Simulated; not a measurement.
# MnGe (P2_13): notebook

One crystal, MnGe, is run at these levels: PBEsol; tasks: single point.

Everything below comes from runs of the program. Logs are shortened: lines on timing, memory, paths and dates and some standing lists are left out, and cuts for length are marked.

### Step 1. The structure

Symmetry: P2_13, No. 198, cubic system. Conventional cell: a = 4.725 Å, b = 4.725 Å, c = 4.725 Å, α = 90.00°, β = 90.00°, γ = 90.00°. Ge (site symmetry 3) has 7 Mn at 2.41 to 2.65 Å as nearest neighbours. Mn (site symmetry 3) has 7 Ge at 2.41 to 2.65 Å as nearest neighbours.

The cell is a database's computed one.

### Step 2. Single point, PBEsol, collinear spin, ferrimagnetic start

Contents of input.yaml:

```yaml
crystal:
  lattice:
    - [4.72500306, 0.0, 0.0]
    - [0.0, 4.72500306, 0.0]
    - [0.0, 0.0, 4.72500306]
  atoms:
    - { symbol: Ge, position: [0.15763663, 0.15763663, 0.15763663] }
    - { symbol: Ge, position: [0.65763663, 0.34236337, 0.84236337] }
    - { symbol: Ge, position: [0.84236337, 0.65763663, 0.34236337] }
    - { symbol: Ge, position: [0.34236337, 0.84236337, 0.65763663] }
    - { symbol: Mn, position: [0.86288818, 0.86288818, 0.86288818], spin: 4.0 }
    - { symbol: Mn, position: [0.36288818, 0.63711182, 0.13711182], spin: -2.0 }
    - { symbol: Mn, position: [0.13711182, 0.36288818, 0.63711182], spin: 4.0 }
    - { symbol: Mn, position: [0.63711182, 0.13711182, 0.36288818], spin: -2.0 }
hamiltonian:
  xc: pbesol
  pseudopotentials: { kind: paw }
magnetization:
  spin_polarized: true
kpoints:
  mp_grid: { grid: [6, 6, 6] }
scf:
  occupations: { method: fermi_dirac, width: 0.05 }
output:
  forces: true
  stress: true
  eigenvalues: true
```

Potentials or basis: built-in PAW.

On the command line:

```console
dft run input.yaml --threads 4 --pin off --max-ram 11264MiB --backend cpu --events-out ev --progress --plain --runs-dir out
```

Log:

```text
Warning: RAYON_NUM_THREADS=4 ignored (pool sized by the plan → 4); use --threads N
Engine: dft, aarch64-unknown-linux-gnu
Pseudopotentials: kind: paw
Pseudopotential: Ge, paw, valence charge 14, recommended cutoff 420 eV (normal), Ge.paw
Pseudopotential: Mn, paw, valence charge 15, recommended cutoff 420 eV (normal), Mn.paw
Functional definition: PBEsol
  exchange = pbesol_x
  correlation = pbesol_c
Crystal: 8 atoms, lattice volume = 105.489 Å³
Basis set: ecut = 420 eV, 2103 PW (Γ), exchange–correlation on 64×64×64 points (8 copies of the dense FFT grid, shifted against one another)
Bands: 77, of which v1, the nominal top of the filled ones, is band 58 counted from 1 (57 counted from 0)
Symmetry: 2 space group operations
Space group: P21 (ITA 4), of the structure as read, at distance tolerance 4.7e-5 Å
Magnetic group: BNS 4.7 (UNI 14), of the structure as read, at distance tolerance 4.7e-5 Å
k-points: 80 of 216 (time reversal used)
Non-local potential: Ge, projectors of the file, l = 0: 2, l = 1: 2, l = 2: 3, l = 3: 1
Non-local potential: Mn, projectors of the file, l = 0: 3, l = 1: 2, l = 2: 3, l = 3: 1
PAW form: soft (Blöchl's): semilocal exchange-correlation on the pseudo side does not see the compensation charge
PAW frozen core: Ge, regenerated for the run's functional, and the local potential with it (the file was generated under x = pbe(κ = 0.804, μ = 0.2195149727645171), c = pbe(β = 0.06672455060314922))
PAW frozen core: Mn, regenerated for the run's functional, and the local potential with it (the file was generated under x = pbe(κ = 0.804, μ = 0.2195149727645171), c = pbe(β = 0.06672455060314922))
PAW one-centre angular grid: Ge, 590 points (default); XC on 64 Gauss nodes
PAW one-centre angular grid: Mn, 590 points (default); XC on 64 Gauss nodes
Initial density: superposition of atomic densities (chi_scale 0.1, normalization cell)
Starting moments: Σ|m| = 12 μB on 4 of 8 sites
Initial wavefunctions: pseudopotential atomic-orbital guess
Functional: x = pbesol(κ = 0.804, μ = 0.12345679012345678), c = pbesol(β = 0.046)
SCF iter   1: F=—  HF=-32490.540191 eV  |F-HF|=—  |Δ(HF+E_count)|=         —  Δρ=1.14e-1 (↑1.14e-1 ↓1.06e-1)  dr2=5.40e0  dr2_m=1.01e1  M=2.472 μB ∫|m|=6.118 μB  β_m=0.30  ethr=3.10e-3  ⟨swp⟩=4.2  Hψ=37352  notcnv=0  defer=309
Mixer restart at iter 1: flushing history
preconditioner: auto → Kerker (q_TF=auto, 2.772 Å⁻¹)  [metal: Δε(μ)=0.001 eV  Ē_g=17.244 eV  σ=0.050 eV  W_gap=0.01  n_scr=32 (ndim 8)  ℏωp=33.1 eV  f_vac=0.000  D(μ)=7.05/eV (n_scr^D=80)]
spin=Collinear: Kerker preconditioning applied to the charge; magnetization (m = ρ↑ − ρ↓) channel mixes plain (no charge-response kernel on spin).
SCF iter   2: F=—  HF=-32486.931439 eV  |F-HF|=—  |Δ(HF+E_count)|=    3.61e0  Δρ=5.49e-2 (↑5.49e-2 ↓5.31e-2)  dr2=8.48e-1  dr2_m=2.62e0  M=2.376 μB ∫|m|=7.183 μB  β_m=0.42  ethr=3.10e-3  ⟨swp⟩=2.1  Hψ=17774  notcnv=0  defer=1221
SCF iter   3: F=—  HF=-32488.895727 eV  |F-HF|=—  |Δ(HF+E_count)|=    1.96e0  Δρ=3.04e-2 (↑2.92e-2 ↓3.04e-2)  dr2=8.91e-1  dr2_m=7.26e-1  M=2.322 μB ∫|m|=7.026 μB  β_m=0.71  ethr=7.31e-4  ⟨swp⟩=2.1  Hψ=16486  notcnv=0  defer=1221
SCF iter   4: F=—  HF=-32489.966618 eV  |F-HF|=—  |Δ(HF+E_count)|=    1.07e0  Δρ=1.15e-2 (↑1.06e-2 ↓1.15e-2)  dr2=1.97e-1  dr2_m=8.96e-2  M=2.459 μB ∫|m|=5.833 μB  β_m=0.85  ethr=7.31e-4  ⟨swp⟩=3.0  Hψ=23795  notcnv=0  defer=1224
SCF iter   5: F=—  HF=-32490.039029 eV  |F-HF|=—  |Δ(HF+E_count)|=   7.24e-2  Δρ=1.70e-2 (↑1.41e-2 ↓1.70e-2)  dr2=3.88e-1  dr2_m=1.21e-1  M=2.711 μB ∫|m|=5.192 μB  β_m=0.90  ethr=1.70e-4  ⟨swp⟩=2.7  Hψ=22713  notcnv=0  defer=1211
[... 28 lines left out ...]
preconditioner: auto → Kerker (q_TF=auto, 2.772 Å⁻¹)  [metal: Δε(μ)=0.036 eV  Ē_g=17.651 eV  σ=0.050 eV  W_gap=0.18  n_scr=32 (ndim 8)  ℏωp=33.1 eV  f_vac=0.000  D(μ)=3.82/eV (n_scr^D=26)]
spin=Collinear: Kerker preconditioning applied to the charge; magnetization (m = ρ↑ − ρ↓) channel mixes plain (no charge-response kernel on spin).
SCF iter   2: F=—  HF=-32490.483401 eV  |F-HF|=—  |Δ(HF+E_count)|=   8.61e-2  Δρ=3.52e-2 (↑3.52e-2 ↓9.23e-3)  dr2=1.81e0  dr2_m=1.86e-1  M=5.545 μB ∫|m|=6.460 μB  ethr=8.62e-7  ⟨swp⟩=1.0  Hψ=59071  notcnv=0
SCF iter   3: F=—  HF=-32490.397781 eV  |F-HF|=—  |Δ(HF+E_count)|=   8.56e-2  Δρ=1.13e-3 (↑1.13e-3 ↓7.87e-4)  dr2=3.58e-3  dr2_m=3.12e-5  M=7.701 μB ∫|m|=9.053 μB  ethr=2.21e-6  ⟨swp⟩=1.3  Hψ=30558  notcnv=0
an SCF towards the filling of the open d shells in which the orbitals that avoid the neighbouring atoms hold both spins ahead of the others, with the run's symmetry operations kept, reached no lower state that the run goes on to. This is no proof of a minimum
SCF converged after 22 iterations
Magnetization: 7.6960 μB (61.8480 up, 54.1520 down)
Absolute magnetization: 9.0426 μB (∫|ρ↑−ρ↓|, with the PAW one-centre terms)
Spin contamination: 0.2358 ħ² per cell (⟨S²⟩ above its minimum at these occupations)
Per-site moments (μB) at R_I (Å): [(-0.08921387341886947, 0.9950346497295419), (-0.08921387200947019, 0.995034649729542), (-0.08921387341886931, 0.995034649729542), (-0.08921387200947031, 0.995034649729542), (2.0016437969161625, 0.9950346497295419), (2.001646511590719, 0.995034649729542), (2.0016437969161633, 0.995034649729542), (2.0016465115907205, 0.995034649729542)]
Free energy (F): -32490.397275 eV
Harris-Foulkes:  -32490.397275 eV  (|F-HF|=4.14e-8)
Internal energy: -32490.363734 eV  (E = F + TS)
E sigma→0 (E₀):  -32490.380504 eV
Entropy (-TS):   -0.033541 eV (-4.193 meV/atom)
Fermi energy:    16.375753 eV
--- Per-component energies (eV) ---
  E_band       = -1007.060306
  E_kinetic    = 1688.013205
  E_local      = -14645.823022  (includes V_loc(G=0)·N_el)
  E_nonlocal   = 2657.049619
  E_hartree    = 6300.608477
  E_xc         = -760.615596
  E_vxc        = -851.698931  (∫ρ·V_xc dr)
  E_paw        = -13004.580343  (= ΣΔE_a)
  E_vpaw       = -2455.825169  (= ΣTr[D̂ρ^β])
  E_aug_tail   = 0.001178  (compensation charges beyond the density's cutoff)
  E_ewald      = -14729.367597
  E_core_change = 4.350346  (= ΣΔE_core)
  E_smearing   = -0.033541  (= −TS)
  E_closure    = -0.000000  (closes the sum)
  Σ components = -32490.397275   (vs F -32490.397275, Δ=0.00e0)
--- Forces (eV/Å), atoms counted from 1 ---
  atom   1  Ge    -0.04111108    -0.04108927    -0.04109879
  atom   2  Ge    -0.04105133     0.04107262     0.04106295
  atom   3  Ge     0.04111108    -0.04108927     0.04109879
  atom   4  Ge     0.04105133     0.04107262    -0.04106295
  atom   5  Mn     0.03211749     0.03209699     0.03208065
  atom   6  Mn     0.03207311    -0.03209460    -0.03211190
  atom   7  Mn    -0.03211749     0.03209699    -0.03208065
  atom   8  Mn    -0.03207311    -0.03209460     0.03211190
  max |Σ_I F_I| component: 2.85e-5 eV/Å
--- Stress (GPa, compression-positive) ---
       -4.290611       0.000000      -0.000069
        0.000000      -4.290611       0.000000
       -0.000069       0.000000      -4.290610
  P = ⅓ Tr σ = -4.2906 GPa (-42.906 kbar)
--- Band table (eV; the first three rows and the last of 160) ---
  k-point 0 ↑: bands = ["-63.3416", "-63.3271", "-63.3271", "-63.3271", "-32.2830", "-32.2830", "-32.2830", "-32.2422", "-32.2421", "-32.2421", "-32.2304", "-32.1969", "-32.1969", "-32.1772", "-32.1772", "-32.1772", "-8.0675", "-8.0675", "-8.0675", "-8.0366", "-8.0366", "-8.0366", "-8.0193", "-8.0193", "-8.0193", "-7.9994", "-7.9994", "-7.9990", "-7.9760", "-7.9760", "-7.9760", "-7.9602", "-7.9602", "-7.9511", "-7.9511", "-7.9511", "3.3465", "7.9994", "7.9994", "7.9994", "11.5632", "11.5632", "11.5632", "12.8874", "12.8874", "12.8875", "13.2586", "13.6155", "13.6155", "13.8171", "13.8172", "13.8172", "14.4530", "14.4530", "14.4530", "15.6198", "15.6198", "15.6198", "15.6307", "15.6307", "16.3270", "16.3270", "16.3270", "18.2079", "18.2079", "18.2080", "19.3777", "19.3777", "19.9868", "19.9868", "19.9868", "21.3296", "22.8975", "22.8975", "22.8975", "24.4906", "25.1047"]
  k-point 1 ↑: bands = ["-63.3409", "-63.3295", "-63.3269", "-63.3257", "-32.2893", "-32.2844", "-32.2738", "-32.2511", "-32.2455", "-32.2326", "-32.2296", "-32.1961", "-32.1939", "-32.1795", "-32.1793", "-32.1766", "-8.0698", "-8.0665", "-8.0664", "-8.0387", "-8.0341", "-8.0334", "-8.0232", "-8.0198", "-8.0120", "-8.0049", "-8.0004", "-7.9932", "-7.9831", "-7.9793", "-7.9733", "-7.9660", "-7.9620", "-7.9593", "-7.9440", "-7.9415", "3.5296", "7.0911", "8.1076", "8.6221", "11.0280", "11.6812", "12.1434", "12.2639", "12.5333", "13.2401", "13.5942", "13.6282", "13.7370", "13.8153", "13.8475", "13.8674", "14.3167", "14.4178", "14.6189", "15.3983", "15.4267", "15.5833", "15.6485", "15.8653", "16.1571", "16.2716", "16.8037", "17.6964", "17.9903", "18.3713", "18.6189", "19.5698", "20.1934", "20.2587", "20.3252", "22.0133", "22.0600", "23.4097", "23.7304", "23.8190", "24.1096"]
  k-point 2 ↑: bands = ["-63.3388", "-63.3325", "-63.3263", "-63.3253", "-32.2918", "-32.2876", "-32.2641", "-32.2538", "-32.2522", "-32.2388", "-32.2156", "-32.1957", "-32.1876", "-32.1846", "-32.1823", "-32.1780", "-8.0697", "-8.0645", "-8.0637", "-8.0478", "-8.0339", "-8.0258", "-8.0247", "-8.0161", "-8.0094", "-8.0035", "-8.0026", "-7.9902", "-7.9880", "-7.9829", "-7.9735", "-7.9733", "-7.9673", "-7.9658", "-7.9356", "-7.9340", "4.0668", "5.9840", "8.4059", "8.9343", "10.8665", "11.7408", "11.8280", "12.0770", "12.7680", "13.0408", "13.6992", "13.7142", "13.7995", "13.8968", "13.9723", "14.0126", "14.2472", "14.4610", "14.6175", "15.0276", "15.3527", "15.4765", "15.7134", "15.8398", "16.0474", "16.1276", "17.4115", "17.4570", "17.6741", "17.8971", "18.7445", "19.9336", "20.5280", "20.5540", "21.0855", "21.4691", "21.8217", "22.7972", "23.2197", "24.0914", "24.8391"]
  k-point 79 ↓: bands = ["-61.0961", "-61.0961", "-61.0961", "-61.0961", "-30.1101", "-30.1101", "-30.1100", "-30.1100", "-30.0367", "-30.0367", "-30.0367", "-30.0367", "-29.9778", "-29.9778", "-29.9778", "-29.9778", "-8.0735", "-8.0735", "-8.0735", "-8.0735", "-8.0725", "-8.0725", "-8.0725", "-8.0725", "-8.0170", "-8.0170", "-8.0170", "-8.0170", "-8.0041", "-8.0041", "-8.0041", "-8.0041", "-7.9787", "-7.9787", "-7.9787", "-7.9787", "6.8811", "6.8811", "6.8811", "6.8811", "10.4533", "10.4533", "10.4533", "10.4533", "15.0442", "15.0442", "15.0442", "15.0442", "15.0666", "15.0666", "15.0667", "15.0667", "16.9221", "16.9221", "16.9221", "16.9221", "17.1621", "17.1621", "17.1621", "17.1621", "17.9788", "17.9788", "17.9788", "17.9788", "20.7879", "20.7879", "20.7879", "20.7879", "22.2016", "22.2017", "22.2017", "22.2017", "24.9487", "24.9487", "24.9487", "24.9487", "26.6815"]
```

Wall time 3.3 min (4 threads of Arm Neoverse V1, shared host); peak memory 3.7 GiB.

What came out:

```
Free energy            : -32490.3973 eV
Pressure               : -4.3 GPa
Largest force          : 0.071 eV/Å
Band gap on the k mesh : none (metal or under the smearing width)
Net moment             : 7.70 μB per cell
Absolute moment        : 9.04 μB per cell
Site moments           : Ge -0.09; Mn +2.00 μB
```

Forces in eV/Å, atoms in the order of the input:
```
Ge  -0.041 -0.041 -0.041
Ge  -0.041  0.041  0.041
Ge   0.041 -0.041  0.041
Ge   0.041  0.041 -0.041
Mn   0.032  0.032  0.032
Mn   0.032 -0.032 -0.032
Mn  -0.032  0.032 -0.032
Mn  -0.032 -0.032  0.032
```

Caveat: the PAW data sets come from PBE, with cores solved anew for the run's functional, which leaves a small shift of forces and pressure; the starting moments weren't kept.

[end of part 1 of 2]
